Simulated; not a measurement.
Runs of the program on Nb. The structure is cubic, space group Im-3m (No. 229). The conventional cell has a = 3.328 Å, b = 3.328 Å, c = 3.328 Å, α = 90.00°, β = 90.00°, γ = 90.00°. Nb (site symmetry m-3m) has 8 Nb at 2.88 Å as nearest neighbours.

```tsv
task	level	cell	cutoff (eV)	smearing	pressure (GPa)	relaxed volume (Å³/atom)
single point	LDA	as given	216	gaussian 0.1 eV	-11.5	-
relaxation of cell and atoms	revPBE+D4	relaxed	-	fermi-dirac 0.05 eV	0.0	(b)
relaxation of cell and atoms	LDA	relaxed	-	fermi-dirac 0.05 eV	0.0	17.19
band structure	r2SCAN	as given	217	fermi-dirac 0.05 eV	-3.2	-
relaxation of cell and atoms	RPBE+D4	relaxed	-	fermi-dirac 0.05 eV	0.0	17.98
relaxation of cell and atoms	revPBE+D3(BJ)	relaxed	-	fermi-dirac 0.05 eV	0.0	(a)
```

Alike in all rows: potentials or basis all-electron LAPW, scalar-relativistic; no spin polarisation; k mesh 11 × 11 × 11; basis error allowed 0.001 eV/atom.

Question: Estimate the missing entries.

Answer: (a) 17.09; (b) 17.96.

Run times: 6 timed runs behind this needed 3.7 to 15 s of wall time each (median 13 s), on one thread of Arm Neoverse V2. For example: LDA single point, 3.7 s; revPBE+D3(BJ) cell relaxation, 15 s. This isn't a like-for-like benchmark. The hosts were shared, and the program was a development build.
